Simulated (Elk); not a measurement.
**CsAu under changes of volume**

One of the cells (38.600 Å³/atom); the others are scaled copies at fixed shape and fractional positions:

```
CELL_PARAMETERS angstrom
4.25800 0.00000 0.00000
0.00000 4.25800 0.00000
0.00000 0.00000 4.25800
ATOMIC_POSITIONS crystal
Au 0.00000 0.00000 0.00000
Cs 0.50000 0.50000 0.50000
```

| Quantity | Value |
| --- | --- |
| Program | Elk 11.2.3 (patched build) |
| Functional | LDA |
| Potentials or basis | APW+lo converged |
| rgkmax | 10 |
| k mesh | 6 × 6 × 6 |
| Occupations | fermi-dirac, width 0.05 eV |
| Spin | no spin polarisation |

```tsv
volume (Å³/atom)	energy over the lowest point (meV/atom)	gap on the mesh (eV)
36.284	0.00	0.81
37.056	7.88	0.84
37.828	16.87	0.87
38.600	26.84	0.90
39.372	37.58	0.92
40.144	49.08	0.95
40.916	?	?
```

Problem. What does the run at 40.916 Å³/atom give?

Solution. Energy over the lowest point 61.14 meV/atom; gap on the mesh 0.97 eV.

Worked out: A Birch-Murnaghan fit of order 3 (a polynomial in V^(-2/3)) to the other rows has no minimum within the range. It gives 61.16 meV/atom at 40.916 Å³/atom, against the run's 61.14. A straight line through the other rows of the gap, of slope 1.37 eV per unit of ln V, extrapolates to 0.98 eV, against the run's 0.97.

Energies are extrapolated to zero smearing.

Caveats: spin-orbit coupling is left out, which moves the levels of the heavy elements.

A mesh can miss the band edges.

Run times: 7 timed runs behind this (LDA equation of state; inputs of 2 atoms) took 39 to 46 s of wall time each (median 44 s), on 2 threads of Arm Neoverse V1. Launch command: `OMP_NUM_THREADS=2 elk`. The hosts were shared with other jobs.
